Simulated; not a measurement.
## WS2 with Sc replacing W: gradients before and after relaxing the atoms

Start: a supercell of WS2 (space group P6_3/mmc) built from a COD entry (the entry's cell lengths or inner coordinates differ somewhat from later room-temperature determinations), with all atoms left at the host's positions.

```xyz
36
Lattice="6.3600 0.0000 0.0000 -4.7700 8.2619 0.0000 0.0000 0.0000 12.5000" Properties=species:S:1:pos:R:3 pbc="T T T"
Sc    0.0000    1.8360    3.1250
W    -1.5900    4.5899    3.1250
W    -3.1800    7.3439    3.1250
W     3.1800    1.8360    3.1250
W     1.5900    4.5899    3.1250
W     0.0000    7.3439    3.1250
W     1.5900    0.9180    9.3750
W     0.0000    3.6719    9.3750
W    -1.5900    6.4259    9.3750
W     4.7700    0.9180    9.3750
W     3.1800    3.6719    9.3750
W     1.5900    6.4259    9.3750
S     0.0000    1.8360    7.8125
S    -1.5900    4.5899    7.8125
S    -3.1800    7.3439    7.8125
S     3.1800    1.8360    7.8125
S     1.5900    4.5899    7.8125
S     0.0000    7.3439    7.8125
S     1.5900    0.9180    1.5625
S     0.0000    3.6719    1.5625
S    -1.5900    6.4259    1.5625
S     4.7700    0.9180    1.5625
S     3.1800    3.6719    1.5625
S     1.5900    6.4259    1.5625
S     0.0000    1.8360   10.9375
S    -1.5900    4.5899   10.9375
S    -3.1800    7.3439   10.9375
S     3.1800    1.8360   10.9375
S     1.5900    4.5899   10.9375
S     0.0000    7.3439   10.9375
S     1.5900    0.9180    4.6875
S     0.0000    3.6719    4.6875
S    -1.5900    6.4259    4.6875
S     4.7700    0.9180    4.6875
S     3.1800    3.6719    4.6875
S     1.5900    6.4259    4.6875
```

Atoms are numbered from 1 in the order listed; like atoms form one site, named after its first atom.

Computed with an electronic-structure code: DFT, PBE, plane waves and PAW, scalar-relativistic, collinear spin, 420 eV cutoff, Γ-centred 4×3×2 k-points, Fermi–Dirac smearing 0.01 eV. Start moments as typed (μB): 1 on each Sc, none on the rest.

The largest force at the start is 1.0 eV/Å. Relaxing the ions at fixed cell moves them by 0.105 Å at most (atom 20, S) and 0.045 Å rms.

| site | atom | moved (Å) | first shell before | first shell after | V_zz before (10²¹ V/m²) | η before |
| --- | --- | --- | --- | --- | --- | --- |
| Sc | 1 | 0.003 | 6 S at 2.41 Å | 6 S at 2.48–2.49 Å | -3.34 | 0.09 |
| W3 | 3 | 0.054 | 6 S at 2.41 Å | 6 S at 2.39–2.41 Å | -17.82 | 0.26 |
| W4 | 4 | 0.049 | 6 S at 2.41 Å | 6 S at 2.39–2.42 Å | -19.50 | 0.34 |
| W5 | 5 | 0.071 | 6 S at 2.41 Å | 6 S at 2.40–2.43 Å | -19.41 | 0.41 |
| W6 | 6 | 0.056 | 6 S at 2.41 Å | 6 S at 2.40–2.42 Å | -19.54 | 0.25 |
| S20 | 20 | 0.105 | 1 Sc at 2.41 Å, 2 W at 2.41 Å | 2 W at 2.40 Å, 1 Sc at 2.49 Å | -7.68 | 0.43 |
| S21 | 21 | 0.043 | 3 W at 2.41 Å | 3 W at 2.39–2.41 Å | -4.06 | 0.12 |
| S22 | 22 | 0.085 | 2 W at 2.41 Å, 1 Sc at 2.41 Å | 2 W at 2.39–2.40 Å, 1 Sc at 2.48 Å | -7.51 | 0.47 |
| S23 | 23 | 0.028 | 3 W at 2.41 Å | 3 W at 2.42–2.43 Å | -5.12 | 0.22 |
| S24 | 24 | 0.051 | 3 W at 2.41 Å | 3 W at 2.40–2.42 Å | -4.27 | 0.16 |

**Question.** How do the gradients change?

**Answer.** 

```csv
site,atom,V_zz after,η after,change of V_zz
Sc,1,-2.29,0.17,+1.05
W3,3,-17.56,0.46,+0.26
W4,4,-22.1,0.33,-2.55
W5,5,-19.90,0.51,-0.49
W6,6,-17.59,0.48,+1.95
S20,20,-6.87,0.54,+0.81
S21,21,-3.26,0.30,+0.80
S22,22,-6.36,0.48,+1.15
S23,23,-5.47,0.13,-0.35
S24,24,-4.27,0.15,0.00
```

The largest change of V_zz is on W4, from -19.50 to -22.1. The whole tensor moves most on W6, by 4.36 along its most changed direction. In per cent, |V_zz| changes by -32 on Sc, -10 to +13 on W, -20 to +7 on S (all sites that start above 2). Where |V_zz| stays above 0.1 and the axes keep their order, η moves most on W6, from 0.25 to 0.48. On S24 V_xx and V_yy change places (or their axes turn by over 50°), so the two values of η hide a larger change. The table leaves out 13 of the 23 sites, with |V_zz| up to 19.24; their tensors move by 1.40 at most along any direction. The statements above cover all sites. The host's own positions weren't relaxed first, so part of the change far from the defect can be the host's relaxation.

The defect repeats with the cell of 36 atoms, so it feels its images: sites between two images don't show the values beside a lone defect, and zeros or small values of η there can come from the images' arrangement. S and W carry a gradient in the pure host already, so the values there aren't the defect's effect alone. The shape of the repeated cell lowers the symmetry of the defect's site from -6m2 to m, so η and the spread among like neighbours partly reflect the cell. The defect cell has no gap above 0.1 eV on its mesh, so the values can hang on the smearing and the k-mesh. Without spin–orbit coupling the gradients at and beside W can be off by some per cent, at some sites by far more. The start moments die out, and the run ends without spin.
Before: The neighbours have not yet relaxed around the defect (largest force 1.0 eV/Å), and relaxing can change the values around it severalfold.
After: The relaxation keeps the site symmetry m of the start, so the impurity can move only within its mirror plane; a distortion that would localise the partly filled state isn't explored.

Cost: of two timed runs behind this (inputs of 36 atoms), the shorter needed 4.1 min of wall time and the longer 11 min, on 4 threads of Arm Neoverse V2. Launch command: `dft run input.yaml --threads 4 --pin off --max-ram 10240MiB --backend cpu --events-out ev --progress --plain --runs-dir out`. The machines were shared, so the times are rough. The program was a development build.
